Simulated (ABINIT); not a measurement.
ZrS: equation of state with RPBE

Crystal: ZrS.

```
Zr S
1.0
     0.00000    2.62500    2.62500
     2.62500    0.00000    2.62500
     2.62500    2.62500    0.00000
Zr S
1 1
Direct
  0.00000 0.00000 0.00000
  0.50000 0.50000 0.50000
```

| Item | Value |
| --- | --- |
| Program | ABINIT 10.8.3 (patched build) |
| Task | equation of state |
| Functional | RPBE |
| Potentials or basis | JTH PAW PBE v2.0 |
| Cutoff | 544 eV |
| k mesh | 9 × 9 × 9 |
| Occupations | fermi-dirac, width 0.05 eV |
| Spin | no spin polarisation |

* Equilibrium volume: 18.19 Å³/atom
* Bulk modulus: 125 GPa
* Pressure derivative of the bulk modulus: 4.4

Energy against volume, from the lowest point:
| volume (Å³/atom) | energy (meV/atom) |
| --- | --- |
| 17.003 | 34.07 |
| 17.364 | 15.75 |
| 17.726 | 4.65 |
| 18.088 | 0.00 |
| 18.450 | 1.16 |
| 18.811 | 7.47 |
| 19.173 | 18.51 |

Wall time 84 s on 1 thread of Arm Neoverse V2 (shared host), peak memory 0.15 GiB.

Caveat: pressures at fixed basis lie under the slope of the energies; the PAW data sets were made with another functional, which shifts forces and pressure a little. RPBE and its kin give volumes clearly too large for solids.
